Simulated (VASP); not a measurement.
# Optical spectrum of independent particles in VASP: time against plane-wave cutoff (eV)

VASP 6.6.1. In each row only this setting changes. Both runs of a row used the same kind of processor and as many cores (4) on a shared host; rows can differ in both.

| Material | Functional | Atoms | Plane-wave cutoff (eV), loosest | Time (s) | Plane-wave cutoff (eV), tightest | Time (s) | Ratio |
|---|---|---|---|---|---|---|---|
| GaN (F-43m) | LDA | 2 | 260 | 4.9 | 570 | 21 | 4.2 |
| HfO₂ (Fm-3m) | LDA | 3 | 240 | 7.9 | 540 | ? | ? |
| InP (F-43m) | PBE | 2 | 160 | 10 | 350 | 22 | 2.1 |
| WS₂ (P6_3/mmc) | PBE | 6 | 170 | 11 | 380 | 22 | 2.1 |
| TiO₂ (P4_2/mnm) | LDA | 6 | 240 | 7.7 | 540 | 25 | 3.2 |
| MoS₂ (P6_3/mmc) | LDA | 6 | 160 | 10 | 360 | 26 | 2.6 |
| MoSe₂ (P6_3/mmc) | PBE | 6 | 200 | 16 | 440 | 42 | 2.7 |
| SnO (P4/nmm) | LDA | 4 | 240 | 13 | 540 | 47 | 3.6 |
| Sn (I4_1/amd) | PBE | 2 | 170 | 27 | 340 | 56 | 2.0 |

About how long would the open run take?

It took 21 s, 2.7 times the time of the loosest run.

The tightest run takes 2.0 to 4.2 times as long as the loosest, 2.7 times in the median. These times include fixed costs, such as the start and steps that the setting doesn't touch.
